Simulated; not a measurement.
A series in temperature on BaTe

All results are calculated. Harmonic phonon free energy (zero-point part included), entropy and heat capacity at constant volume from interpolated force constants; periodic cell, basis, potentials, k mesh and filling as listed.

Structure of every row (space group Fm-3m, No. 225):
```
cell vectors (Å)
   0.0000     3.4100     3.4100
   3.4100     0.0000     3.4100
   3.4100     3.4100     0.0000
atoms (fractions of the cell vectors)
Ba  0.00000  0.00000  0.00000
Te  0.50000  0.50000  0.50000
```

Settings of every row: functional PBE; dispersion none; potentials PAW; wave cutoff 530.62 eV; density cutoff 2122.5 eV; k mesh 4x4x4; k shift 0x0x0; occupations fixed; smearing width 0 eV; spin none; extra bands 2; phonon method finite displacements; phonon supercell 2x2x2; dipole term of polar modes left out.

Limits: no field term in a polar crystal; volume not checked for rest; no spin-orbit coupling, which can matter with elements this heavy.

| row | temperature (K) | phonon heat capacity (k_B/atom) | phonon entropy (k_B/atom) | phonon free energy (meV/atom) |
| --- | --- | --- | --- | --- |
| 1 | 200 | 2.895 | 4.608 | -25.87 |
| 2 | 300 | 2.952 | 5.794 | -71.01 |
| 3 | 400 | ? | ? | ? |
| 4 | 500 | 2.982 | 7.311 | -185.04 |
| 5 | 600 | 2.988 | 7.856 | -250.46 |
| 6 | 700 | 2.991 | 8.317 | -320.19 |
| 7 | 800 | 2.993 | 8.716 | -393.62 |
| 8 | 900 | 2.994 | 9.069 | -470.28 |
| 9 | 1000 | 2.995 | 9.384 | -549.81 |

Question: what phonon heat capacity and phonon entropy should row 3 give?

Worked fit of phonon heat capacity. At high temperature a harmonic heat capacity falls short of its limit by a term in 1/T², so take t = (100 K / T)². The shown rows have t = 0.25, 0.11111, 0.04, 0.02778, 0.02041, 0.01562, 0.01235, 0.01. Their means are 0.060909 and 2.9738 k_B/atom; the sums about the means are S_tt = 0.04845 and S_ty = -0.02026, whose ratio is the slope. Least squares give phonon heat capacity = 2.9992 − 0.4182 × t k_B/atom. The rows lie off it by 0.000, -0.001, 0.000, 0.000, 0.000, 0.000, 0.000, 0.000. The constant, 2.9992 k_B/atom, is to be held against the harmonic limit of 3 k_B an atom. The withheld row has t = 0.0625, so the fit gives 2.9992 − 0.4182 × (0.0625) = 2.973 k_B/atom.

The calculation gave 2.973 k_B/atom. The fit meets it to the printed digit.

Worked fit of phonon entropy. Entropy rises as the heat capacity times the change of ln T, so take t = ln(T / 300 K). The shown rows have t = -0.4055, 0, 0.5108, 0.6931, 0.8473, 0.9808, 1.0986, 1.204. Least squares give phonon entropy = 5.7978 + 2.94935 × t + 0.02569 × t² k_B/atom; a straight line predicts inner rows, each left out in turn, worse (root mean square 0.0067 against 0.0027 k_B/atom). The rows lie off it by 0.002, -0.004, 0.000, 0.002, 0.002, 0.001, 0.000, -0.002, a smooth pattern that one more power would take up: the form is only approximate. The slope at t = 0, 2.95 k_B/atom, estimates the heat capacity at 300 K. The withheld row has t = 0.2877, so the fit gives 5.7978 + 2.94935 × (0.2877) + 0.02569 × (0.2877)² = 6.648 k_B/atom.

The calculation gave 6.647 k_B/atom. The fit lies 0.001 k_B/atom (0.021 % of the column's range) above it, one unit of the last digit.

The other values of row 3: phonon free energy -124.79 meV/atom.

Run time: the run behind this (2 atoms in its input) took 50 s (wall time) on one thread of Arm Neoverse V2. The host was shared, so the time is rough. The program was a development build.
